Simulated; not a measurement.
# InP (F-43m): a single-point run

Aim: a sound single-point run of InP (F-43m). The structure is shown as the input types it.

The COD entry's cell or inner coordinates are ideal or old and differ from later refinements, so a difference from it is no clean test against experiment.

Program: an electronic-structure code. Level of theory: DFT PBE, scalar-relativistic, plane waves, PAW. These are calculated values, not measurements.

2 further runs of the same task are left out: 2 that didn't finish. Runs told in other sessions of the task aren't counted.

## Step 1: The system as given

It takes space group F-43m (No. 216, cubic). The conventional cell has a = 5.959 Å, b = 5.959 Å, c = 5.959 Å, α = 90.00°, β = 90.00°, γ = 90.00°. Around In (site symmetry -43m) lie 4 P at 2.58 Å. Around P (site symmetry -43m) lie 4 In at 2.58 Å.

Structure file:

```
CELL_PARAMETERS angstrom
0.00000 2.97967 2.97967
2.97967 0.00000 2.97967
2.97967 2.97967 0.00000
ATOMIC_POSITIONS crystal
In 0.00000 0.00000 0.00000
P 0.75000 0.75000 0.75000
```

## Step 2: The run

Input file input.yaml:

```yaml
crystal:
  lattice:
    - [0.0, 2.979672654, 2.979672654]
    - [2.979672654, 0.0, 2.979672654]
    - [2.979672654, 2.979672654, 0.0]
  atoms:
    - { symbol: In, position: [0.0, 0.0, 0.0] }
    - { symbol: P, position: [0.75, 0.75, 0.75] }
basis:
  ecutwfc: 420
  ecutrho_ratio: 4
kpoints:
  mp_grid: { grid: [10, 10, 10] }
hamiltonian:
  xc: pbe
scf:
  occupations: { method: gaussian, width: 0.05 }
  max_iter: 60
output:
  forces: true
  stress: true
magnetization:
  spin_polarized: true
  initial_magnetization: 40
```

Started as:

```bash
> dft run input.yaml --threads 4 --pin off --max-ram 7168MiB --backend cpu --events-out ev --progress --plain --runs-dir out
```

Q: Will this input give a usable result? If not, why, and what should change?

This run ends as converged, with warnings (seeded moment not kept). Its log warns: «the starting moments were not kept: the SCF closed with an absolute magnetisation of 2.6e-6 μB, where they sum to 40 μB in size (2 sites) ...»

In the input, magnetization.spin_polarized is true; magnetization.initial_magnetization is 40. A typed moment is only a start; here the run ends at the energy of the run without it (within 1 meV an atom), so the result stands.

No remedy is needed.

Cost: of two timed runs behind this (inputs of 2 atoms), the shorter took 0.91 s of wall time and the longer 3.4 s, on 4 threads of AMD EPYC 7R43 (Zen 3). For example: PBE single point, 0.91 s. The hosts were shared with other jobs. The program was a development build.
